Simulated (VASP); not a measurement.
Runs of VASP 6.6.1 on SnSb (Stistaite). Symmetry: R-3m, No. 166, trigonal system. Conventional cell: a = 4.307 Å, b = 4.307 Å, c = 10.721 Å, α = 90.00°, β = 90.00°, γ = 120.00°. Sb (site symmetry -3m) is surrounded by 6 Sn at 3.06 Å. Sn (site symmetry -3m) has 6 Sb at 3.06 Å as nearest neighbours. 

```csv
task,level,potentials or basis,cell,k mesh,cutoff (eV),smearing,optimiser,other keys,gap on the mesh (eV),pressure (GPa)
single point,PBE,"VASP PAW PBE potentials, release 64 (Sb_d_GW, Sn_d_GW)",as given,8 × 8 × 8,550,gaussian 0.05 eV,-,-,none,1.6
relaxation of cell and atoms,vdW-DF2,"VASP PAW PBE potentials, release 64 (Sb, Sn)",relaxed,10 × 10 × 10,600,gaussian 0.01 eV,BFGSLineSearch,k = 10 × 10 × 10; ENCUT = 600,none,0.0
electron localisation function,PBEsol+D3,"VASP PAW PBE potentials, release 64 (Sb_d_GW, Sn_d_GW)",as given,8 × 8 × 8,600,gaussian 0.1 eV,-,-,none,(a)
optical spectrum,AM05,"VASP PAW PBE potentials, release 64 (Sb, Sn)","atoms moved at random, drawn with an rms of 0.1 Å",8 × 8 × 8,500,gaussian 0.1 eV,-,-,none,-0.7
```

Alike in all rows: no spin polarisation.

Question: Estimate the missing entries.

Answer: (a) -2.0.

Caveats: the PAW data sets were made with another functional, which shifts forces and pressure a little (some runs); pairwise dispersion overbinds metals, which lowers pressure and volume (some runs); spectra need much finer meshes, so this one isn't converged (some runs); independent-particle spectra lack excitons (some runs); the intraband (Drude) part of a metal's response may be missing (some runs).

A k mesh can miss the band edges, and the runs leave out spin-orbit coupling on Sb, Sn.

A gap of «none» marks a metal or a gap under the smearing width.

The runs don't all hold the same shells in valence.

Time and hardware: 4 timed runs behind this (inputs of 2 atoms) took 46 s to 14 min of wall time each, on one MPI rank of Intel Xeon 6975P-C (Granite Rapids). For example: PBE single point, 54 s; vdW-DF2 cell relaxation, 14 min. This isn't a like-for-like benchmark. The hosts were shared with other jobs.
